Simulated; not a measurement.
# WN2: response to strain

WN2 is deformed so: zz strain of -1 %. What stress and forces result, by LAPW and PAW?

Method: DFT LDA, scalar-relativistic.

7 further runs of the same task are left out: 7 that didn't finish. Runs told in other sessions of the task aren't counted.

## Step 1: The structure to begin with

Symmetry: R-3m, No. 166, trigonal system. The conventional cell has a = 2.890 Å, b = 2.890 Å, c = 16.400 Å, α = 90.00°, β = 90.00°, γ = 120.00°. W (site symmetry -3m) is surrounded by 6 W at 2.89 Å and 8 N at 2.90 to 3.06 Å. Around N (site symmetry 3m) lie 3 N at 1.70 Å.

Coordinates:

```
W N
1.0
     1.44500    0.83427    5.46667
    -1.44500    0.83427    5.46667
     0.00000   -1.66854    5.46667
W N
1 2
Direct
  0.00000 0.00000 0.00000
  0.17700 0.17700 0.17700
  0.82300 0.82300 0.82300
```

Atoms are numbered in the order of the input: W1, N2, N3.

## Step 2: After the deformation

Space group R-3m before, R-3m after.

## Step 3: All-electron LAPW

input.yaml reads:

```yaml
crystal:
  lattice:
    - [1.4449992602, 0.8342707119, 5.4120033]
    - [-1.4449992602, 0.8342707119, 5.4120033]
    - [0.0, -1.6685414237, 5.4120033]
  atoms:
    - { symbol: W, position: [0.0, 0.0, 0.0] }
    - { symbol: "N", position: [0.177, 0.177, 0.177] }
    - { symbol: "N", position: [0.823, 0.823, 0.823] }
kpoints:
  mp_grid: { grid: [16, 16, 16] }
  band_path:
    path:
      - [0.0, 0.0, 0.0]
      - [0.5, 0.5, 0.5]
      - [0.8174914566, 0.1825085434, 0.5]
      - [0.5, -0.1825085434, 0.1825085434]
      - [0.5, 0.0, 0.0]
      - [0.0, 0.0, 0.0]
      - [0.3412542717, -0.3412542717, 0.0]
      - [0.6587457283, 0.0, 0.3412542717]
      - [0.5, 0.0, 0.5]
    npoints: 5
scf:
  occupations: { method: fermi_dirac, width: 0.08 }
hamiltonian:
  xc: lda
  pseudopotentials: { kind: all_electron, lapw: { basis_error: 0.0005 } }
output:
  forces: true
  stress: true
  eigenvalues: true
```

Started as:

```bash
> dft run input.yaml --threads 1 --pin off --max-ram 4096MiB --backend cpu --events-out ev --progress --plain --runs-dir out
```

The program printed, cut to the lines that bear on the results:

```text
LAPW: plane waves up to 11.030 Å⁻¹, error target 5.0e-4 eV per atom; small_component_spin mean_spin; N in spheres of 0.851 Å, 7 of its electrons in bands, Dirac shells []; W in spheres of 1.173 Å, 46 of its electrons in bands, Dirac shells []
[...]
Pseudopotentials: kind: all_electron
Pseudopotential: W, LAPW, valence charge 46, Koelling and Harmon's equation, gaussian nucleus
Pseudopotential: N, LAPW, valence charge 7, Koelling and Harmon's equation, gaussian nucleus
Functional definition: SPW92
[...]
Crystal: 3 atoms, lattice volume = 39.146 Å³
Basis set: ecut = 463.487935961978 eV, 859 PW (Γ), FFT grids on a1−a3, a2−a3, a3, exchange–correlation at level 2
Bands: 36, of which v1, the nominal top of the filled ones, is band 30 counted from 1 (29 counted from 0)
Symmetry: 12 space group operations
Space group: R-3m (ITA 166), of the structure as read, at distance tolerance 3.4e-5 Å
k-points: 417 of 4096
[...]
SCF iter   1: F=—  HF=-441899.629548 eV  |F-HF|=—  |Δ(HF+E_count)|=         —  Δρ=6.08e-2  dr2=1.54e0  ethr=2.56e-3  ⟨swp⟩=2.0  Hψ=93611  notcnv=0
[...]
the basis was enlarged: its passes take 292.3 KiB over the memory plan, 1 of 1 planned eigensolver slots
[...]
SCF iter   7: F=-441899.003370 eV  HF=-441899.003370 eV  |F-HF|=2.87e-8  |Δ(HF+E_count)|=   3.89e-6  Δρ=2.10e-5  dr2=9.05e-8  ethr=6.55e-9  ⟨swp⟩=2.3  Hψ=43414  notcnv=0
[...]
NSCF: frozen V_eff on 41 k-points
SCF converged after 7 iterations
Free energy (F): -441899.003370 eV
[...]
E sigma→0 (E₀):  -441898.978794 eV
Entropy (-TS):   -0.049154 eV (-16.385 meV/atom)
Fermi energy:    14.357733 eV
[...]
--- Forces (eV/Å), atoms counted from 1 ---
  atom   1  W     -0.00000000     0.00000000    -0.00000000
  atom   2  N      0.00000000     0.00000000     0.21992942
  atom   3  N      0.00000000    -0.00000000    -0.21992942
[...]
--- Stress (GPa, compression-positive) ---
      -29.773519       0.000000      -0.000000
        0.000000     -29.773519       0.000000
       -0.000000       0.000000     -23.697208
  P = ⅓ Tr σ = -27.7481 GPa (-277.481 kbar)
--- Band table (eV; the first three rows and the last of 417) ---
[...]
```

Wall time 4 min (1 thread of Arm Neoverse V2, shared host); peak memory 2.3 GiB.

Result: pressure -27.75 GPa; no gap; largest force 0.220 eV/Å.

## Step 4: PAW on the default files

input.yaml reads:

```yaml
crystal:
  lattice:
    - [1.4449992602, 0.8342707119, 5.4120033]
    - [-1.4449992602, 0.8342707119, 5.4120033]
    - [0.0, -1.6685414237, 5.4120033]
  atoms:
    - { symbol: W, position: [0.0, 0.0, 0.0] }
    - { symbol: "N", position: [0.177, 0.177, 0.177] }
    - { symbol: "N", position: [0.823, 0.823, 0.823] }
kpoints:
  mp_grid: { grid: [16, 16, 16] }
scf:
  occupations: { method: fermi_dirac, width: 0.08 }
hamiltonian:
  xc: lda
  pseudopotentials: { kind: paw }
output:
  forces: true
  stress: true
  eigenvalues: true
  efg: { contact_densities: true }
```

Started as:

```bash
> dft run input.yaml --threads 1 --pin off --max-ram 4096MiB --backend cpu --events-out ev --progress --plain --runs-dir out
```

The program printed, cut to the lines that bear on the results:

```text
[...]
W: output.efg is read without spin–orbit coupling, which moves field gradients at and beside such atoms by some per cent and up to a factor of two; PAW files take it under magnetization.noncollinear and magnetization.spin_orbit
[...]
Pseudopotentials: kind: paw
Pseudopotential: W, paw, valence charge 14, recommended cutoff 420 eV (normal)
Pseudopotential: N, paw, valence charge 5, recommended cutoff 420 eV (normal)
[... 1 set-up line as earlier in the session ...]
[...]
Crystal: 3 atoms, lattice volume = 39.146 Å³
Basis set: ecut = 420 eV, 775 PW (Γ), FFT grids on a1−a3, a2−a3, a3
Bands: 16, of which v1, the nominal top of the filled ones, is band 12 counted from 1 (11 counted from 0)
[... 2 set-up lines as earlier in the session ...]
k-points: 417 of 4096
[...]
--- Stress (GPa, compression-positive) ---
      -29.813636       0.000000      -0.000000
        0.000000     -29.813636       0.000000
       -0.000000       0.000000     -23.723897
  P = ⅓ Tr σ = -27.7837 GPa (-277.837 kbar)
--- PAW observables at the nuclei: V_zz in 10²¹ V/m², potentials from the cell's mean, atoms counted from 1 ---
  atom   1  W  V_zz =   +57.179821   η = 0.0000   by run symmetry: allowed
            electrostatic potential = -14806.420267 V   contact ρ = 8788718.119095 e/Å³
  atom   2  N  V_zz =    -6.975203   η = 0.0000   by run symmetry: allowed
            electrostatic potential = -517.691048 V   contact ρ = 1403.747319 e/Å³
  atom   3  N  V_zz =    -6.975203   η = 0.0000   by run symmetry: allowed
            electrostatic potential = -517.691048 V   contact ρ = 1403.747319 e/Å³
--- Band table (eV; the first three rows and the last of 417) ---
  k-point 0: bands = ["-62.7411", "-27.1889", "-26.3460", "-26.3460", "-8.4124", "3.5728", "5.3585", "6.3092", "6.3092", "7.3567", "10.6586", "11.3821", "11.3821", "13.5626", "13.7745", "13.7745"]
[...]
```

Run time: 12 s. Hardware: 1 thread of Arm Neoverse V2, shared host; peak memory 0.52 GiB.

Read from it: pressure -27.78 GPa; no gap; largest force 0.218 eV/Å; Vzz W1 57.2 (η = 0.00), N2 -6.98 (η = 0.00) (10²¹ V/m²).

## Step 5: Stress and forces compared

Stress (GPa, compression positive):

```csv
method,xx,yy,zz,yz,xz,xy
LAPW,-29.77,-29.77,-23.70,0.00,0.00,0.00
PAW,-29.81,-29.81,-23.72,0.00,0.00,0.00
```

Forces (eV/Å):

```csv
atom,LAPW x,LAPW y,LAPW z,PAW x,PAW y,PAW z
W1,0.000,0.000,0.000,0.000,0.000,0.000
N2,0.000,0.000,0.220,0.000,0.000,0.218
N3,0.000,0.000,-0.220,0.000,0.000,-0.218
```

| method | pressure (GPa) | largest force (eV/Å) | Vzz W1 (10²¹ V/m²) | Vzz N2 (10²¹ V/m²) | SCF cycles, by the record's count |
| --- | --- | --- | --- | --- | --- |
| LAPW | -27.75 | 0.220 | – | – | 7 |
| PAW | -27.78 | 0.218 | 57.18 | -6.98 | 6 |

## Step 6: Results

```
                                 quantity                        value
                                 pressure  LAPW -27.75, PAW -27.78 GPa
largest shear or deviatoric stress (LAPW)                     4.05 GPa
```

The largest part of the stress beyond the pressure is 4.05 GPa in size, in the zz component; the atoms are carried along and not relaxed. No run of the undeformed cell stands beside it, so pressure and stress hold what the given cell had before the change, as far as its symmetry allows. PAW: stress within 0.05 GPa of LAPW, forces within 2 meV/Å. Spin-orbit coupling is left out, though the cell holds W; in elements this heavy it can shift bands and gaps by tenths of an eV.
